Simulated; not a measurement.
GaSe:

```
Se Ga
1.0
     1.88709    1.08951    8.70470
    -1.88709    1.08951    8.70470
     0.00000   -2.17902    8.70470
Se Ga
2 2
Direct
  0.57597 0.57597 0.57597
  0.75767 0.75767 0.75767
  0.95354 0.95354 0.95354
  0.04681 0.04681 0.04681
```

Measurements of this composition are mostly on another form, of space group No. 187.

```yaml
Program: an electronic-structure code
Task: relaxation of cell and atoms
Functional: PBEsol
Potentials_or_basis: all-electron LAPW, scalar-relativistic
Basis_error_allowed: 0.002 eV/atom
k_mesh: 8 × 8 × 8
Occupations: fermi-dirac, width 0.05 eV
Spin: no spin polarisation
```

At the start: volume 26.85 Å³/atom.

Q: How do energy, volume and symmetry change on relaxing?

A: Over 9 steps the energy falls by 3.4 meV/atom and the volume is 24.85 Å³/atom (-7.4 %); space group R3m (No. 160, to 0.05 Å).

The path:
| step | energy change (eV) | largest force (eV/Å) | volume (Å³) |
| --- | --- | --- | --- |
| 1 | 0.0000 | 0.0509 | 107.38 |
| 2 | -0.0046 | 0.0998 | 104.21 |
| 3 | -0.0075 | 0.0086 | 104.14 |
| 4 | -0.0099 | 0.0378 | 102.88 |
| 5 | -0.0113 | 0.0905 | 98.11 |
| 6 | -0.0130 | 0.0360 | 100.59 |
| 7 | -0.0136 | 0.0021 | 99.74 |
| 8 | -0.0136 | 0.0011 | 99.41 |
| 9 | -0.0137 | 0.0010 | 99.41 |

Final structure:
```cif
data_structure
_symmetry_space_group_name_H-M 'P 1'
_symmetry_Int_Tables_number 1
_cell_length_a 8.4537
_cell_length_b 8.4537
_cell_length_c 8.4537
_cell_angle_alpha 25.615
_cell_angle_beta 25.615
_cell_angle_gamma 25.615
_cell_volume 99.41
loop_
_atom_site_label
_atom_site_type_symbol
_atom_site_fract_x
_atom_site_fract_y
_atom_site_fract_z
_atom_site_occupancy
Se1 Se 0.56945 0.56945 0.56945 1
Se2 Se 0.76421 0.76421 0.76421 1
Ga1 Ga 0.95057 0.95057 0.95057 1
Ga2 Ga 0.04978 0.04978 0.04978 1
```

The PBEsol cell relaxation behind this (4 atoms in its input) needed 25 min (wall time) on 2 threads of AMD EPYC 7571, with a peak memory of 0.88 GiB. The command was `dft run input.yaml --threads 2 --pin off --max-ram 8192MiB --backend cpu --events-out ev --progress --plain --runs-dir out`. The host was shared, and the program was a development build.
